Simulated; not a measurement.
Runs of the program on ScF3. The structure is cubic, space group Pm-3m (No. 221). The conventional cell has a = 4.012 Å, b = 4.012 Å, c = 4.012 Å, α = 90.00°, β = 90.00°, γ = 90.00°. Sc (site symmetry m-3m) is surrounded by 6 F at 2.01 Å. Around F (site symmetry 4/mmm) lie 2 Sc at 2.01 Å.

| cell | target pressure (GPa) | gap on the mesh (eV) | pressure (GPa) |
| --- | --- | --- | --- |
| relaxed to 2 GPa | 2 | (b) | 2.0 |
| relaxed to 20 GPa | 20 | 7.82 | 20.0 |
| relaxed to 5 GPa | 5 | 7.27 | 5.0 |
| relaxed to 30 GPa | 30 | 8.09 | 30.0 |
| relaxed | 0 | (a) | 0.0 |
| relaxed to 10 GPa | 10 | 7.49 | 10.0 |

Alike in all rows: task relaxation of cell and atoms; level r2SCAN; potentials or basis built-in PAW; no spin polarisation; k mesh 7 × 7 × 7; cutoff (eV) 500; smearing fermi-dirac 0.05 eV.

Task: Fill in the values left out.

Result: (a) 7.01; (b) 7.12.

Caveats: odd divisions of the mesh miss points on the zone boundary, where band edges often lie, so the gap on the mesh can be too wide; the plane-wave basis is chosen anew once the cell has moved, so the energies of steps on either side of that aren't comparable; the PAW data sets come from PBE, with cores solved anew for the run's functional, which leaves a small shift of forces and pressure.

A k mesh can miss the band edges.

Timing: 6 timed runs behind this (r2SCAN cell relaxation; inputs of 4 atoms) needed 8.9 to 14 s of wall time each (median 11 s), on 2 threads of Arm Neoverse V1. Launch command: `dft run input.yaml --threads 2 --pin off --max-ram 5632MiB --backend cpu --events-out ev --progress --plain --runs-dir out`. The hosts were shared, so the times are rough. The program was a development build.
